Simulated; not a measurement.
# LiHF2 (R-3m): further runs

The runs below take LiHF2 through relaxation of cell and atoms, with PBE, PBE+D3(BJ), PBE+D3(BJ)-ATM, PBE+D4.

Program: an electronic-structure code. These are calculated values, not measurements. Logs are shortened: lines on timing, memory, paths and dates and some standing lists are left out, and cuts for length are marked.

### Step 1. The crystal as given

Symmetry: R-3m, No. 166, trigonal system. Conventional cell: a = 2.934 Å, b = 2.934 Å, c = 13.100 Å, α = 90.00°, β = 90.00°, γ = 120.00°. Around F (site symmetry 3m) lie 1 H at 1.14 Å. Li (site symmetry -3m) has 6 F at 1.99 Å as nearest neighbours. Around H (site symmetry -3m) lie 2 F at 1.14 Å.

The cell comes from a database or a generator and needn't be the stable form of this composition.

### Step 2. Relaxation of cell and atoms, PBE

Contents of input.yaml:

```yaml
crystal:
  lattice:
    - [1.4669835874, 0.8469633691, 4.3666887241]
    - [-1.4669835874, 0.8469633691, 4.3666887241]
    - [0.0, -1.6939267382, 4.3666887241]
  atoms:
    - { symbol: F, position: [0.58669812, 0.58669812, 0.58669812] }
    - { symbol: F, position: [0.41330188, 0.41330188, 0.41330188] }
    - { symbol: Li, position: [0.0, 0.0, 0.0] }
    - { symbol: H, position: [0.5, 0.5, 0.5] }
hamiltonian:
  xc: pbe
  pseudopotentials: { kind: paw }
kpoints:
  mp_grid: { grid: [11, 11, 11] }
scf:
  occupations: { method: fermi_dirac, width: 0.05 }
output:
  forces: true
  stress: true
  eigenvalues: true
relax:
  f_tol: 0.01
  max_steps: 40
  cell: { stress_tol: 0.05 }
```

Potentials or basis: built-in PAW.

Started as:

```sh
dft run input.yaml --threads 2 --pin off --max-ram 5632MiB --backend cpu --events-out ev --progress --plain --runs-dir out
```

Log:

```text
Warning: RAYON_NUM_THREADS=2 ignored (pool sized by the plan → 2); use --threads N
basis.fft_grid_basis auto: the FFT boxes are laid along the combinations [[1, 0, -1], [0, 1, -1], [0, 0, 1]] of the cell's own vectors, 2.934, 2.934 and 4.684 Å long. The dense box has 20×20×32 points. Along the cell's own vectors, as sized, it would have 32×32×32, 2.56 times as many. Of the 12 symmetry operations that the crystal satisfies within crystal.symmetry.tolerance (time reversal apart; of a slab, those that keep its plane) the dense box along the cell's own vectors carries 12, and the one as laid loses 8 of those. basis.fft_grid_basis: typed keeps the cell's own vectors: state it where this run's energies or levels are differenced outside the engine with another run's, or held beside a run that keeps those vectors.
Engine: dft, aarch64-unknown-linux-gnu
Pseudopotentials: kind: paw
Pseudopotential: F, paw, valence charge 7, recommended cutoff 420 eV (normal), F.paw
Pseudopotential: Li, paw, valence charge 3, recommended cutoff 420 eV (normal), Li.paw
Pseudopotential: H, paw, valence charge 1, recommended cutoff 420 eV (normal), H.paw
Functional definition: PBE
  parameter kappa = 0.804
  parameter beta = 0.06672455060314922
  exchange = pbe_x(kappa = kappa, mu = beta*pi^2/3)
  correlation = pbe_c(beta = beta)
Crystal: 4 atoms, lattice volume = 32.553 Å³
Basis set: ecut = 420 eV, 645 PW (Γ), FFT grids on a1−a3, a2−a3, a3, exchange–correlation on 40×40×64 points (8 copies of the dense FFT grid, shifted against one another)
Bands: 13, of which v1, the nominal top of the filled ones, is band 9 counted from 1 (8 counted from 0)
Symmetry: 12 space group operations
Space group: R-3m (ITA 166), of the structure as read, at distance tolerance 3.2e-5 Å
k-points: 146 of 1331
Non-local potential: F, projectors of the file, l = 0: 2, l = 1: 2, l = 2: 1
Non-local potential: Li, projectors of the file, l = 0: 3, l = 1: 2, l = 2: 1
Non-local potential: H, projectors of the file, l = 0: 2, l = 1: 1
PAW form: soft (Blöchl's): semilocal exchange-correlation on the pseudo side does not see the compensation charge
PAW one-centre angular grid: F, 110 points (default); XC on 64 Gauss nodes
PAW one-centre angular grid: Li, 110 points (default); XC on 64 Gauss nodes
PAW one-centre angular grid: H, 110 points (default); XC on 64 Gauss nodes
Initial density: superposition of atomic densities (neutral atoms: chi_scale 0, normalization atom), corrected by the library's trained network
Initial wavefunctions: pseudopotential atomic-orbital guess
Functional: x = pbe(κ = 0.804, μ = 0.2195149727645171), c = pbe(β = 0.06672455060314922)
SCF iter   1: F=—  HF=-1840.977307 eV  |F-HF|=—  |Δ(HF+E_count)|=         —  Δρ=1.28e-3  dr2=3.27e-4  ethr=1.77e-3  ⟨swp⟩=5.6  Hψ=10131  notcnv=0
preconditioner: auto → none  [insulator: Δε(μ)=8.467 eV  Ē_g=21.262 eV  σ=0.050 eV  W_gap=1.00  n_scr=2 (ndim 8)  ℏωp=26.0 eV  f_vac=0.089  D(μ)=0.00/eV (n_scr^D=0)  ε∞_Penn≈2.5]
SCF iter   2: F=—  HF=-1840.978490 eV  |F-HF|=—  |Δ(HF+E_count)|=   1.18e-3  Δρ=6.69e-4  dr2=3.76e-5  ethr=1.81e-6  ⟨swp⟩=2.2  Hψ=4245  notcnv=0
SCF iter   3: F=—  HF=-1840.978831 eV  |F-HF|=—  |Δ(HF+E_count)|=   3.41e-4  Δρ=2.82e-4  dr2=7.74e-6  ethr=2.09e-7  ⟨swp⟩=2.1  Hψ=2956  notcnv=0
SCF iter   4: F=—  HF=-1840.978892 eV  |F-HF|=—  |Δ(HF+E_count)|=   6.07e-5  Δρ=1.05e-4  dr2=1.55e-6  ethr=4.30e-8  ⟨swp⟩=2.0  Hψ=3066  notcnv=0
iter 5 did not close the SCF: its close was put off for the readings that it lacked (scf_convergence_deferred on its scf_iter line)
SCF iter   5: F=-1840.978893 eV  HF=-1840.978893 eV  |F-HF|=5.80e-8  |Δ(HF+E_count)|=   1.13e-6  Δρ=1.40e-5  dr2=3.33e-8  ethr=8.60e-9  ⟨swp⟩=2.0  Hψ=2774  notcnv=0
SCF iter   6: F=-1840.978893 eV  HF=-1840.978893 eV  |F-HF|=9.22e-10  |Δ(HF+E_count)|=   6.61e-8  Δρ=1.09e-6  dr2=3.10e-10  ethr=1.85e-10  ⟨swp⟩=2.2  Hψ=6778  notcnv=0
SCF 1 converged in 6 iterations: F = -1840.978893 eV  dr2 = 3.10e-10
relax step   1: F+E_penalty+E_count = -1840.97889278 eV  Δ(F+E_penalty+E_count) = +0.000e0 eV  max|allowed force component| = 5.301e-2 eV/Å  Δτ_max = 0.0000 Å  P = +4.690 GPa  Ω = 32.553 Å³  (6 SCF iters, dr2 threshold 1.00e-7 eV, accepted)
Crystal: 4 atoms, lattice volume = 33.480 Å³
Basis set: ecut = 420 eV, 651 PW (Γ), FFT grids on a1−a3, a2−a3, a3, exchange–correlation on 40×40×64 points (8 copies of the dense FFT grid, shifted against one another)
Initial density: handed on by an earlier stage of this run
Initial wavefunctions: those handed on with the density
iter 1 solved again at ethr=1.35e-5 eV; its pass at ethr=3.10e-3 eV (dr2=2.43e-3 eV) is discarded
SCF iter   1: F=—  HF=-1840.994885 eV  |F-HF|=—  |Δ(HF+E_count)|=         —  Δρ=2.78e-3  dr2=2.31e-3  ethr=1.35e-5  ⟨swp⟩=1.5  Hψ=12397  notcnv=0
preconditioner: auto → none  [insulator: Δε(μ)=8.299 eV  Ē_g=21.013 eV  σ=0.050 eV  W_gap=1.00  n_scr=2 (ndim 8)  ℏωp=25.7 eV  f_vac=0.103  D(μ)=0.00/eV (n_scr^D=0)  ε∞_Penn≈2.5]
SCF iter   2: F=—  HF=-1840.994231 eV  |F-HF|=—  |Δ(HF+E_count)|=   6.54e-4  Δρ=1.16e-3  dr2=2.57e-4  ethr=1.28e-5  ⟨swp⟩=2.0  Hψ=2826  notcnv=0
SCF iter   3: F=—  HF=-1840.994182 eV  |F-HF|=—  |Δ(HF+E_count)|=   4.92e-5  Δρ=4.33e-4  dr2=4.32e-5  ethr=1.43e-6  ⟨swp⟩=2.0  Hψ=2747  notcnv=0
SCF iter   4: F=—  HF=-1840.994187 eV  |F-HF|=—  |Δ(HF+E_count)|=   5.12e-6  Δρ=1.35e-4  dr2=5.86e-6  ethr=2.40e-7  ⟨swp⟩=2.2  Hψ=3056  notcnv=0
SCF iter   5: F=-1840.994188 eV  HF=-1840.994188 eV  |F-HF|=1.62e-7  |Δ(HF+E_count)|=   1.14e-6  Δρ=2.85e-5  dr2=1.87e-7  ethr=2.22e-9  ⟨swp⟩=3.8  Hψ=8975  notcnv=0
SCF 2 converged in 5 iterations: F = -1840.994188 eV  dr2 = 1.87e-7
[... 56 lines left out ...]
SCF iter   2: F=—  HF=-1841.017113 eV  |F-HF|=—  |Δ(HF+E_count)|=   5.96e-5  Δρ=1.23e-4  dr2=1.15e-6  ethr=2.27e-8  ⟨swp⟩=2.0  Hψ=2953  notcnv=0
SCF iter   3: F=—  HF=-1841.017135 eV  |F-HF|=—  |Δ(HF+E_count)|=   2.24e-5  Δρ=5.95e-5  dr2=1.41e-7  ethr=6.36e-9  ⟨swp⟩=2.2  Hψ=2768  notcnv=0
SCF iter   4: F=—  HF=-1841.017141 eV  |F-HF|=—  |Δ(HF+E_count)|=   6.32e-6  Δρ=2.83e-6  dr2=6.69e-10  ethr=7.86e-10  ⟨swp⟩=2.0  Hψ=3028  notcnv=0
SCF iter   5: F=—  HF=-1841.017141 eV  |F-HF|=—  |Δ(HF+E_count)|=   1.07e-8  Δρ=8.89e-7  dr2=6.25e-11  ethr=1.00e-12  ⟨swp⟩=4.8  Hψ=6599  notcnv=0
SCF iter   6: F=-1841.017141 eV  HF=-1841.017141 eV  |F-HF|=2.27e-12  |Δ(HF+E_count)|=  9.73e-10  Δρ=4.21e-8  dr2=3.28e-13  ethr=1.00e-12  ⟨swp⟩=4.0  Hψ=5927  notcnv=0
SCF 8 converged in 6 iterations: F = -1841.017141 eV  dr2 = 3.28e-13
relax step   8: F+E_penalty+E_count = -1841.01714125 eV  Δ(F+E_penalty+E_count) = -3.868e-3 eV  max|allowed force component| = 3.091e-3 eV/Å  Δτ_max = 0.0000 Å  P = +0.099 GPa  Ω = 35.428 Å³  stress off target by 1.45e-1 GPa  SCF on the basis re-selected at this cell (its energy is not comparable with the rows above)  (6 SCF iters)
basis re-selected at this cell: Δ(F+E_penalty+E_count) = -3.868e-3 eV, ΔP = +0.086 GPa vs the last step (what re-selecting the basis moved, of the pressure what is left beyond the Pulay correction that the steps carried, after the strain that the cell walked since its last selection, with what the two solves' SCF thresholds leave and, on support functions, any second-order correction that the steps lacked; it is no measure of the basis error at this ecutwfc). This SCF's stress stands 1.45e-1 GPa from its target on what of the cell is left free (relax.cell.stress_tol is 5.00e-2 GPa) and its largest allowed force component is 3.09e-3 eV/Å (relax.f_tol is 1.00e-2 eV/Å): not within both, so this SCF does not close the relaxation
Crystal: 4 atoms, lattice volume = 35.521 Å³
iter 1 solved again at ethr=8.72e-8 eV; its pass at ethr=3.10e-3 eV (dr2=1.57e-5 eV) is discarded
SCF iter   1: F=—  HF=-1841.016757 eV  |F-HF|=—  |Δ(HF+E_count)|=         —  Δρ=2.86e-4  dr2=1.36e-5  ethr=8.72e-8  ⟨swp⟩=2.0  Hψ=12043  notcnv=0
preconditioner: auto → none  [insulator: Δε(μ)=8.061 eV  Ē_g=20.556 eV  σ=0.050 eV  W_gap=1.00  n_scr=8 (ndim 8)  ℏωp=24.9 eV  f_vac=0.111  D(μ)=0.00/eV (n_scr^D=0)  ε∞_Penn≈2.5]
SCF iter   2: F=—  HF=-1841.016724 eV  |F-HF|=—  |Δ(HF+E_count)|=   3.35e-5  Δρ=1.28e-4  dr2=1.74e-6  ethr=7.55e-8  ⟨swp⟩=2.0  Hψ=2762  notcnv=0
SCF iter   3: F=—  HF=-1841.016724 eV  |F-HF|=—  |Δ(HF+E_count)|=   2.17e-7  Δρ=5.49e-5  dr2=3.31e-7  ethr=9.64e-9  ⟨swp⟩=2.3  Hψ=2888  notcnv=0
SCF iter   4: F=-1841.016724 eV  HF=-1841.016724 eV  |F-HF|=9.98e-9  |Δ(HF+E_count)|=   1.45e-7  Δρ=1.07e-5  dr2=1.27e-8  ethr=2.94e-10  ⟨swp⟩=2.9  Hψ=7529  notcnv=0
SCF 9 converged in 4 iterations: F = -1841.016724 eV  dr2 = 1.27e-8
relax step   9: F+E_penalty+E_count = -1841.01672433 eV  Δ(F+E_penalty+E_count) = +4.169e-4 eV  max|allowed force component| = 1.365e-3 eV/Å  Δτ_max = 0.0007 Å  P = +0.005 GPa  Ω = 35.521 Å³  energy of the carried Pulay correction = -4.714e-4 eV  (4 SCF iters, dr2 threshold 5.28e-8 eV, accepted)
iter 1 solved again at ethr=5.10e-8 eV; its pass at ethr=3.10e-3 eV (dr2=9.18e-6 eV) is discarded
SCF iter   1: F=—  HF=-1841.017212 eV  |F-HF|=—  |Δ(HF+E_count)|=         —  Δρ=3.67e-5  dr2=8.63e-8  ethr=5.10e-8  ⟨swp⟩=2.9  Hψ=14623  notcnv=0
preconditioner: auto → none  [insulator: Δε(μ)=8.062 eV  Ē_g=20.556 eV  σ=0.050 eV  W_gap=1.00  n_scr=8 (ndim 8)  ℏωp=24.9 eV  f_vac=0.110  D(μ)=0.00/eV (n_scr^D=0)  ε∞_Penn≈2.5]
SCF iter   2: F=—  HF=-1841.017181 eV  |F-HF|=—  |Δ(HF+E_count)|=   3.09e-5  Δρ=1.46e-5  dr2=2.28e-8  ethr=4.79e-10  ⟨swp⟩=2.1  Hψ=3262  notcnv=0
SCF iter   3: F=—  HF=-1841.017181 eV  |F-HF|=—  |Δ(HF+E_count)|=   2.16e-8  Δρ=7.44e-6  dr2=2.95e-9  ethr=1.26e-10  ⟨swp⟩=2.2  Hψ=2759  notcnv=0
SCF iter   4: F=-1841.017181 eV  HF=-1841.017181 eV  |F-HF|=2.61e-11  |Δ(HF+E_count)|=   7.39e-9  Δρ=4.84e-7  dr2=3.37e-11  ethr=1.00e-12  ⟨swp⟩=3.2  Hψ=7935  notcnv=0
SCF 10 converged in 4 iterations: F = -1841.017181 eV  dr2 = 3.37e-11
relax step  10: F+E_penalty+E_count = -1841.01718067 eV  Δ(F+E_penalty+E_count) = -4.563e-4 eV  max|allowed force component| = 1.250e-3 eV/Å  Δτ_max = 0.0000 Å  P = +0.014 GPa  Ω = 35.521 Å³  stress off target by 2.67e-2 GPa  SCF on the basis re-selected at this cell (its energy is not comparable with the rows above)  (4 SCF iters)
basis re-selected at this cell: Δ(F+E_penalty+E_count) = -4.563e-4 eV, ΔP = +0.009 GPa vs the last step (what re-selecting the basis moved, of the pressure what is left beyond the Pulay correction that the steps carried, after the strain that the cell walked since its last selection, with what the two solves' SCF thresholds leave and, on support functions, any second-order correction that the steps lacked; it is no measure of the basis error at this ecutwfc). This SCF's stress stands 2.67e-2 GPa from its target on what of the cell is left free (relax.cell.stress_tol is 5.00e-2 GPa) and its largest allowed force component is 1.25e-3 eV/Å (relax.f_tol is 1.00e-2 eV/Å): within both
SCF converged after 4 iterations
Free energy (F): -1841.017181 eV
Harris-Foulkes:  -1841.017181 eV  (|F-HF|=2.61e-11)
Internal energy: -1841.017181 eV  (E = F + TS)
E sigma→0 (E₀):  -1841.017181 eV
Fermi energy:    2.718912 eV
--- Per-component energies (eV) ---
  E_band       = -206.049659
  E_kinetic    = 449.101572
  E_local      = -1402.352684  (includes V_loc(G=0)·N_el)
  E_nonlocal   = 115.284080
  E_hartree    = 504.216860
  E_xc         = -179.780052
  E_vxc        = -230.587844  (∫ρ·V_xc dr)
  E_paw        = -422.971955  (= ΣΔE_a)
  E_vpaw       = -145.931890  (= ΣTr[D̂ρ^β])
  E_aug_tail   = 0.003342  (compensation charges beyond the density's cutoff)
  E_ewald      = -904.518344
  E_smearing   = -0.000000  (= −TS)
  E_closure    = -0.000000  (closes the sum)
  Σ components = -1841.017181   (vs F -1841.017181, Δ=0.00e0)
--- Forces (eV/Å), atoms counted from 1 ---
  atom   1  F     -0.00000000    -0.00000000    -0.00124984
  atom   2  F      0.00000000     0.00000000     0.00124984
  atom   3  Li     0.00000000     0.00000000     0.00000000
  atom   4  H     -0.00000000     0.00000000     0.00000000
  max |Σ_I F_I| component: 1.16e-18 eV/Å
--- Stress (GPa, compression-positive) ---
        0.026697       0.000000      -0.000000
        0.000000       0.026697      -0.000000
       -0.000000      -0.000000      -0.012171
  P = ⅓ Tr σ = 0.0137 GPa (0.137 kbar)
--- Band table (eV; the first three rows and the last of 146) ---
  k-point 0: bands = ["-42.1168", "-22.2759", "-20.8977", "-6.8745", "-1.8194", "-1.8194", "-1.6305", "-1.6083", "-1.6083", "6.6466", "11.3963", "15.2147", "16.7726"]
  k-point 1: bands = ["-42.1153", "-22.2561", "-20.8905", "-6.8397", "-2.0132", "-1.8445", "-1.7449", "-1.6357", "-1.5830", "6.8900", "11.6329", "15.1548", "16.6033"]
  k-point 2: bands = ["-42.1113", "-22.2025", "-20.8713", "-6.7453", "-2.4625", "-1.9595", "-1.9087", "-1.7108", "-1.6359", "7.5319", "12.2684", "14.9066", "16.2407"]
  k-point 145: bands = ["-42.1152", "-22.0385", "-21.1820", "-5.8952", "-3.0113", "-2.1500", "-2.0334", "-1.4931", "-1.4334", "7.9280", "10.5842", "14.4482", "17.2348"]
--- Relaxed structure (7 steps of the walk, 7 accepted, 3 SCFs on fresh bases) ---
  F+E_penalty+E_count = -1841.01718067 eV   max|allowed force component| = 1.250e-3 eV/Å   (the final SCF, on the basis selected at the relaxed cell)
  cell:  # Å, volume = 35.5205 Å³
    - [1.5238800762408105, 0.8798125722303389, 4.415572932239431]
    - [-1.5238800762408105, 0.8798125722303389, 4.415572932239431]
    - [-1.3092813589276217e-34, -1.7596251444606779, 4.415572932239431]
  atoms:
    - { symbol: F, position: [0.5865280029311641, 0.5865280029311641, 0.5865280029311641] }
    - { symbol: F, position: [0.41347199706883575, 0.41347199706883575, 0.41347199706883575] }
    - { symbol: Li, position: [2.1208046054520752e-20, 2.1208046054520903e-20, 2.1208046054521243e-20] }
    - { symbol: H, position: [0.49999999999999994, 0.49999999999999994, 0.49999999999999994] }
```

Run time: 23 s. Hardware: 2 threads of Arm Neoverse V1, shared host; peak memory 0.36 GiB.

Results:

| Property | Result |
| --- | --- |
| Free energy | -1841.0172 eV |
| Relaxed volume | 8.88 Å³/atom |
| Relaxed cell | a = 4.753 Å, b = 4.753 Å, c = 4.753 Å, α = 37.40°, β = 37.40°, γ = 37.40° |
| Space group after relaxing (to 0.05 Å) | R-3m (No. 166) |
| Energy gained by relaxing | 9.6 meV/atom |
| Ionic steps | 10 |
| Pressure after relaxing | 0.0 GPa |
| Band gap on the k mesh | 8.06 eV, indirect (least direct gap 8.25 eV) |

The path:
```
step  energy change (eV)  largest force (eV/Å)  volume (Å³)
   1              0.0000                0.0530        32.55
   2             -0.0153                0.0518        33.48
   3             -0.0196                0.0048        34.70
   4             -0.0194                0.0006        34.73
   5             -0.0357                0.0013        34.73
   6             -0.0352                0.0019        35.26
   7             -0.0344                0.0029        35.43
   8             -0.0382                0.0031        35.43
   9             -0.0378                0.0014        35.52
  10             -0.0383                0.0013        35.52
```

Final structure:
```
F Li H
1.0
     1.52388    0.87981    4.41557
    -1.52388    0.87981    4.41557
     0.00000   -1.75963    4.41557
F Li H
2 1 1
Cartesian
  0.0000 0.0000 7.7696
  0.0000 0.0000 5.4771
  0.0000 0.0000 0.0000
  0.0000 0.0000 6.6234
```

Caveat: odd divisions of the mesh miss points on the zone boundary, where band edges often lie, so the gap on the mesh can be too wide; the plane-wave basis is chosen anew once the cell has moved, so the energies of steps on either side of that aren't comparable; the pressure holds a Pulay correction of +0.7 GPa for the finite cutoff.

### Step 3. Relaxation of cell and atoms, PBE+D3(BJ)

input.yaml, as its differences from that of step 2:

```diff
@@ -13,2 +13,3 @@
   pseudopotentials: { kind: paw }
+  dispersion: d3bj
 kpoints:
```

Potentials or basis: built-in PAW.

Started as:

```sh
dft run input.yaml --threads 2 --pin off --max-ram 5632MiB --backend cpu --events-out ev --progress --plain --runs-dir out
```

Log:

```text
Warning: RAYON_NUM_THREADS=2 ignored (pool sized by the plan → 2); use --threads N
basis.fft_grid_basis auto: the FFT boxes are laid along the combinations [[1, 0, -1], [0, 1, -1], [0, 0, 1]] of the cell's own vectors, 2.934, 2.934 and 4.684 Å long. The dense box has 20×20×32 points. Along the cell's own vectors, as sized, it would have 32×32×32, 2.56 times as many. Of the 12 symmetry operations that the crystal satisfies within crystal.symmetry.tolerance (time reversal apart; of a slab, those that keep its plane) the dense box along the cell's own vectors carries 12, and the one as laid loses 8 of those. basis.fft_grid_basis: typed keeps the cell's own vectors: state it where this run's energies or levels are differenced outside the engine with another run's, or held beside a run that keeps those vectors.
Engine: dft, aarch64-unknown-linux-gnu
Pseudopotentials: kind: paw
Pseudopotential: F, paw, valence charge 7, recommended cutoff 420 eV (normal), F.paw
Pseudopotential: Li, paw, valence charge 3, recommended cutoff 420 eV (normal), Li.paw
Pseudopotential: H, paw, valence charge 1, recommended cutoff 420 eV (normal), H.paw
Functional definition: PBE
  parameter kappa = 0.804
  parameter beta = 0.06672455060314922
  exchange = pbe_x(kappa = kappa, mu = beta*pi^2/3)
[... 145 lines left out ...]
  k-point 1: bands = ["-41.7350", "-22.0803", "-20.6812", "-6.6895", "-1.7456", "-1.5642", "-1.4848", "-1.3598", "-1.3241", "7.3427", "12.1039", "15.6764", "17.0610"]
  k-point 2: bands = ["-41.7301", "-22.0205", "-20.6568", "-6.5888", "-2.2252", "-1.7193", "-1.6362", "-1.4390", "-1.3857", "7.9968", "12.7760", "15.4029", "16.7449"]
  k-point 145: bands = ["-41.7349", "-21.8528", "-20.9881", "-5.6936", "-2.8212", "-1.8841", "-1.7555", "-1.2224", "-1.1545", "8.3560", "11.1703", "14.8303", "17.9197"]
--- Relaxed structure (6 steps of the walk, 6 accepted, 3 SCFs on fresh bases) ---
  F+E_penalty+E_count = -1841.36609595 eV   max|allowed force component| = 6.509e-4 eV/Å   (the final SCF, on the basis selected at the relaxed cell)
  cell:  # Å, volume = 34.1809 Å³
    - [1.4977434675972305, 0.8647225941942641, 4.398635932900284]
    - [-1.4977434675972305, 0.8647225941942641, 4.398635932900284]
    - [7.598762533017248e-34, -1.7294451883885282, 4.398635932900284]
  atoms:
    - { symbol: F, position: [0.5865905342965321, 0.5865905342965321, 0.5865905342965321] }
    - { symbol: F, position: [0.41340946570346776, 0.41340946570346776, 0.41340946570346776] }
    - { symbol: Li, position: [-1.2931735399098513e-21, -1.2931735399098475e-21, -1.293173539909702e-21] }
    - { symbol: H, position: [0.49999999999999994, 0.49999999999999994, 0.49999999999999994] }
```

Wall time 19 s (2 threads of Arm Neoverse V1, shared host); peak memory 0.35 GiB.

Results:

```yaml
Free_energy: -1841.3661 eV
Relaxed_volume: 8.55 Å³/atom
Relaxed_cell: a = 4.726 Å, b = 4.726 Å, c = 4.726 Å, α = 36.95°, β = 36.95°, γ = 36.95°
Space_group_after_relaxing_to_0.05_Å: R-3m (No. 166)
Energy_gained_by_relaxing: 3.1 meV/atom
Ionic_steps: 9
Pressure_after_relaxing: 0.0 GPa
Band_gap_on_the_k_mesh: 8.23 eV, indirect (least direct gap 8.42 eV)
```

The path:
```tsv
step	energy change (eV)	largest force (eV/Å)	volume (Å³)
1	0.0000	0.0479	32.55
2	-0.0040	0.0198	33.07
3	-0.0040	0.0023	33.79
4	-0.0117	0.0017	33.79
5	-0.0109	0.0044	34.07
6	-0.0106	0.0005	34.14
7	-0.0124	0.0007	34.14
8	-0.0122	0.0007	34.18
9	-0.0125	0.0007	34.18
```

Final structure:
```xyz
4
Lattice="1.4977 0.8647 4.3986 -1.4977 0.8647 4.3986 0.0000 -1.7294 4.3986" Properties=species:S:1:pos:R:3 pbc="T T T"
F     0.0000    0.0000    7.7406
F     0.0000    0.0000    5.4553
Li    0.0000    0.0000    0.0000
H     0.0000    0.0000    6.5980
```

Levels at points of the mesh, in eV from the valence-band top:
| k point | band 7 | band 8 | band 9 | band 10 | band 11 | band 12 |
| --- | --- | --- | --- | --- | --- | --- |
| (0.00, 0.00, 0.00) | -0.24 | -0.20 | -0.20 | 8.23 | 12.99 | 16.88 |

Caveat: odd divisions of the mesh miss points on the zone boundary, where band edges often lie, so the gap on the mesh can be too wide; the plane-wave basis is chosen anew once the cell has moved, so the energies of steps on either side of that aren't comparable; the pressure holds a Pulay correction of +0.7 GPa for the finite cutoff. PBE gaps usually lie below the measured ones, often by a third to a half.

(Part 1 of 2 ends here.)
